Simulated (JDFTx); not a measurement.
Input of a JDFTx 1.7.0 (patched build) run:

Contents of ZrB.in:

```
lattice \
    0.0000000000     4.3936132398     4.3936132398 \
    4.3936132398     0.0000000000     4.3936132398 \
    4.3936132398     4.3936132398     0.0000000000
coords-type Lattice
ion Zr    -0.0015920000     0.0098860000     0.0041700000 1
ion B      0.5024290000     0.4913190000     0.5152160000 1

ion-species pseudo/Zr.upf
ion-species pseudo/B.upf
elec-cutoff 38
elec-ex-corr gga-PBE
kpoint-folding 10 10 10
elec-smearing Fermi 0.0018374661
elec-n-bands 13
electronic-SCF nIterations 100 energyDiffThreshold 1e-08
electronic-minimize nIterations 30 energyDiffThreshold 1e-7
converge-empty-states yes
forces-output-coords Cartesian

dump-name run.$VAR
dump End Ecomponents EigStats BandEigs Kpoints Forces Stress
```

Potentials or basis: PseudoDojo-SR-PBE-0.5-standard.

Command:

```console
$ jdftx -c 1 -i ZrB.in -o ZrB.out
```

Q: What does it give for the Loewdin charges?

A: Zr +0.57; B -0.54 e.

Q: Predict the pressure.

A: 34.8 GPa.

Q: Predict the largest force.

A: 0.503 eV/Å.

Stress tensor (GPa, compression positive):
```
34.60  0.07 -0.07
 0.07 34.86  0.14
-0.07  0.14 34.83
```

Caveat: forces may be off by hundredths of an eV/Å.

The PBE single point behind this (2 atoms in its input) needed 5.9 min (wall time) on one thread of Intel Xeon Platinum 8488C (Sapphire Rapids). The host was shared, so the time is rough.
